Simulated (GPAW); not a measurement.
The system is MgAl2Ge2.

```
Ge Al Mg
1.0
     4.09356    0.00000    0.00000
    -2.04678    3.54512    0.00000
     0.00000    0.00000    6.75412
Ge Al Mg
2 2 1
Direct
  0.33333 0.66667 0.24305
  0.66667 0.33333 0.75695
  0.33333 0.66667 0.63241
  0.66667 0.33333 0.36759
  0.00000 0.00000 0.00000
```

The cell comes from a database or a generator and needn't be the stable form of this composition.

Base run:

| Property | Result |
| --- | --- |
| Program | GPAW 26.7.0 |
| Functional | PBEsol |
| Potentials or basis | PAW data sets generated in the run's folder for this functional |
| Cutoff | 800 eV |
| Basis | pw |
| k mesh | 6 × 6 × 3 |
| Occupations | fermi-dirac, width 0.05 eV |
| Spin | no spin polarisation |

Its results: pressure 0.8 GPa; largest force 0.265 eV/Å.

**Question.** The run is repeated on the same cell with these changes: functional from PBEsol to LDA; potentials or basis from PAW data sets generated in the run's folder for this functional to the program's PAW data sets (release 1.2.1) made for this functional. What comes out?

**Answer.** Pressure -1.1 GPa; largest force 0.177 eV/Å.

Not every run made on this cell is shown here.

Wall-clock times with 5 atoms in the input: LDA band structure, 3.2 min; PBEsol band structure, 3.3 min. They ran on one thread of Arm Neoverse V2. The times give a sense of scale, and aren't a controlled comparison. The hosts were shared with other jobs, which can slow a run.
